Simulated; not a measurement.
# Optical constants of SnS2

All numbers below come from an electronic-structure code, DFT PBE, scalar-relativistic, plane waves, PAW. Settings: 420 eV plane-wave cutoff, Γ-centred 12×12×2 mesh, Gaussian smearing of 0.01 eV. No spin polarisation.

Equilibrium structure at this level:
```yaml
crystal:
  lattice:
    - [3.70248, 0.00000, 0.00000]
    - [-1.85124, 3.20644, 0.00000]
    - [0.00000, 0.00000, 13.97137]
  atoms:
    - { symbol: Sn, position: [0.33333, 0.66667, 0.62500] }
    - { symbol: Sn, position: [0.66667, 0.33333, 0.12500] }
    - { symbol: S, position: [0.66667, 0.33333, 0.73079] }
    - { symbol: S, position: [0.33333, 0.66667, 0.23079] }
    - { symbol: S, position: [0.00000, 0.00000, 0.01921] }
    - { symbol: S, position: [0.00000, 0.00000, 0.51921] }
```

The crystal is built of layers and no dispersion correction was added, so the binding between them is poorly described, and with it their spacing and whatever depends on it. Spin–orbit coupling is left out, which matters for heavy elements.

Independent-particle response (no local fields, no excitons) on a 12×12×4 mesh, broadened by 0.1 eV. Light polarised along y. The bands above those solved add 0.12 to ε₁ at zero frequency; that share is added as a constant.

Problem. Tabulate ε₁ and ε₂ against photon energy.

Solution.
```tsv
E (eV)	ε₁	ε₂
0.1	7.63	0.00
0.5	7.71	0.00
0.9	7.92	0.00
1.3	8.30	0.00
1.7	9.02	0.01
2.1	10.14	0.77
2.5	11.02	1.60
2.9	11.71	3.56
3.3	11.32	4.96
3.7	18.03	7.09
4.1	1.49	13.67
4.5	5.42	8.52
4.9	8.77	11.38
5.3	-0.94	12.82
5.7	-1.90	10.46
6.1	-1.48	6.36
6.5	-1.28	7.74
6.9	-3.06	7.39
7.3	-4.19	3.43
7.7	-2.15	2.47
```

Problem. Where is the highest local maximum of ε₂ between 0.3 and 8 eV?

Solution. At 4.0 eV, where ε₂ = 19.3.

Problem. How do the static value and the gaps compare?

Solution. ε₁(0) = 7.63; on the self-consistent k mesh the Kohn–Sham gap is 1.51 eV and the least direct gap 1.73 eV.

This form isn't the usual stable structure of the compound.

Cost: 1 run of about 8.7 core-minutes, on Intel Xeon Processor @ 2.50GHz (Skylake/Cascade Lake) (shared hosts).